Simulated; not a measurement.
## Field gradients of Na3BP2 from run to run

Cell of run 1: a structure deposited in the COD.

```
CELL_PARAMETERS angstrom
6.99470 0.00000 0.00000
0.00000 9.27890 0.00000
-3.28677 0.00000 8.54894
ATOMIC_POSITIONS crystal
Na 0.73614 0.78671 0.31759
Na 0.26386 0.28671 0.18241
Na 0.26386 0.21329 0.68241
Na 0.73614 0.71329 0.81759
Na 0.77839 0.02737 0.61147
Na 0.22161 0.52737 0.88853
Na 0.22161 0.97263 0.38853
Na 0.77839 0.47263 0.11147
Na 0.75637 0.43062 0.52174
Na 0.24363 0.93062 0.97826
Na 0.24363 0.56938 0.47826
Na 0.75637 0.06938 0.02174
B 0.22440 0.67120 0.18216
B 0.77560 0.17120 0.31784
B 0.77560 0.32880 0.81784
B 0.22440 0.82880 0.68216
P 0.44612 0.56208 0.23144
P 0.55388 0.06208 0.26856
P 0.55388 0.43792 0.76856
P 0.44612 0.93792 0.73144
P 0.99804 0.77498 0.13551
P 0.00196 0.27498 0.36449
P 0.00196 0.22502 0.86449
P 0.99804 0.72502 0.63551
```

Sites (sets of like atoms) are named by element and the number of their first atom in this list.

Relaxed positions (PBE, cell held):

```
CELL_PARAMETERS angstrom
6.99470 0.00000 0.00000
0.00000 9.27890 0.00000
-3.28677 0.00000 8.54894
ATOMIC_POSITIONS crystal
Na 0.73680 0.78431 0.31771
Na 0.26320 0.28431 0.18229
Na 0.26320 0.21569 0.68229
Na 0.73680 0.71569 0.81771
Na 0.77846 0.02507 0.61015
Na 0.22154 0.52507 0.88985
Na 0.22154 0.97493 0.38985
Na 0.77846 0.47493 0.11015
Na 0.75780 0.43149 0.52364
Na 0.24220 0.93149 0.97636
Na 0.24220 0.56851 0.47636
Na 0.75780 0.06851 0.02364
B 0.22583 0.67116 0.18228
B 0.77417 0.17116 0.31772
B 0.77417 0.32884 0.81772
B 0.22583 0.82884 0.68228
P 0.44668 0.55911 0.23166
P 0.55332 0.05911 0.26834
P 0.55332 0.44089 0.76834
P 0.44668 0.94089 0.73166
P 0.99863 0.77684 0.13590
P 0.00137 0.27684 0.36410
P 0.00137 0.22316 0.86410
P 0.99863 0.72316 0.63590
```

All runs are DFT with the program (plane waves and PAW, scalar-relativistic unless spin–orbit coupling is named, Γ-centred meshes, Fermi–Dirac smearing where given) in this cell.

Run 1: PBE, atoms as given; 420 eV, 5×3×4 k-points, smearing 0.02 eV.
Run 2: PBE, atoms relaxed; 420 eV, 5×3×4 k-points, smearing 0.02 eV.
Run 3: r2SCAN, at the relaxed atoms; 500 eV, 5×3×4 k-points, smearing 0.02 eV.

```
run  Na5 V_zz (η)  Na9 V_zz (η)    B V_zz (η)  P17 V_zz (η)  P21 V_zz (η)
  1  -0.75 (0.34)  -0.85 (0.91)  -2.90 (0.06)   1.63 (0.48)  -1.46 (0.62)
```

The results of the other runs, out of order. V_zz in 10²¹ V/m²; 5 of the 6 sets of like atoms are followed.

| result | Na5 V_zz (η) | Na9 V_zz (η) | B V_zz (η) | P17 V_zz (η) | P21 V_zz (η) |
| --- | --- | --- | --- | --- | --- |
| A | -0.74 (0.31) | -0.86 (0.86) | -2.89 (0.07) | 1.44 (0.22) | -1.00 (0.89) |
| B | -0.79 (0.30) | -0.92 (0.85) | -3.03 (0.06) | 1.27 (0.11) | 0.70 (0.83) |

**Question.** Which result belongs to which run?

**Answer.** A is run 2, B is run 3. Taken one at a time, the positions of the atoms (as given or relaxed) move the tensors on these sites by up to 0.47 (largest principal value of the change, on P21), the functional (r2SCAN with its higher cutoff) by 0.37 (P21). On some sites the largest principal value moves to another axis from run to run, and the sign of V_zz can flip with it. On P17 V_xx and V_yy change places between runs (or their axes turn by over 50°), so η hides a larger change.

In run 1 the atoms aren't at the calculated equilibrium (largest force 0.38 eV/Å).

Cost: 3 timed runs behind this (inputs of 24 atoms) took 99 s to 3.5 min of wall time each, on one thread of Intel Xeon Platinum 8488C (Sapphire Rapids). Launch command: `dft run input.yaml --threads 1 --pin off --max-ram 3072MiB --backend cpu --events-out ev --progress --plain --runs-dir out`. The hosts were shared, and the program was a development build.
